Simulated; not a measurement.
(010) slab cut from the bulk of TlI, 15 Å of vacuum:

```xyz
8
Lattice="4.5774 0.0000 0.0000 0.0000 5.0972 0.0000 0.0000 0.0000 24.7975" Properties=species:S:1:pos:R:3 pbc="T T T"
I     2.2887    3.8229    7.5000
Tl    0.0000    1.2743    7.8932
Tl    0.0000    3.8229   10.5583
I     2.2887    1.2743   10.9516
I     0.0000    3.8229   13.8459
Tl    2.2887    1.2743   14.2391
Tl    2.2887    3.8229   16.9043
I     0.0000    1.2743   17.2975
```

Method: DFT PBEsol, scalar-relativistic, plane waves, PAW. Settings: cutoff 420 eV, Γ-centred mesh 6×5×1 on the computed 8-atom cell, Gaussian smearing of 0.05 eV; no spin polarisation. A dipole correction removes the field between periodic images along c.

This base run converges in 8 iterations with a largest force of 0.071 eV/Å.

Settings are then changed, some of them on purpose to poor values; changes count from the base run, and γ keeps the base's bulk energy.

(1) What happens with the slab 1 repeat of the bulk cell thicker?

(2) What happens with k mesh 6×5×3?

(3) What happens with occupations fermi-dirac 0.025 eV?

(4) What happens with occupations gaussian 0.01 eV?

(5) What happens with no dipole correction, vacuum of 8 Å?

Settings at which electrons spill into the vacuum are left out.

Spin-orbit coupling is left out, which matters for the bands of heavy elements.

## Answers

(1) It converges in 8 iterations; ΔE at zero smearing (meV/atom) -19.5, Δγ (J/m²) +0.001, largest force (eV/Å) 0.072.

(2) It converges in 8 iterations; ΔE at zero smearing (meV/atom) 0.0, Δγ (J/m²) 0.000, largest force (eV/Å) 0.071.

(3) It converges in 8 iterations; ΔE at zero smearing (meV/atom) 0.0, Δγ (J/m²) 0.000, largest force (eV/Å) 0.071.

(4) It converges in 8 iterations; ΔE at zero smearing (meV/atom) 0.0, Δγ (J/m²) 0.000, largest force (eV/Å) 0.071.

(5) It converges in 7 iterations; ΔE at zero smearing (meV/atom) 0.0, Δγ (J/m²) 0.000, largest force (eV/Å) 0.071.

Wall times: PBEsol single point (7 runs, 8 to 12 atoms), 7.7 to 66 s each; PBE single point (8 atoms), 31 s; PBEsol cell relaxation (4 atoms), 53 s. They ran on 2 threads of Arm Neoverse V2. Launch command: `dft run input.yaml --threads 2 --pin off --max-ram 5632MiB --backend cpu --events-out ev --progress --plain --runs-dir out`. Each time covers all that its run computed. The hosts were shared, so the times are rough. The program was a development build.
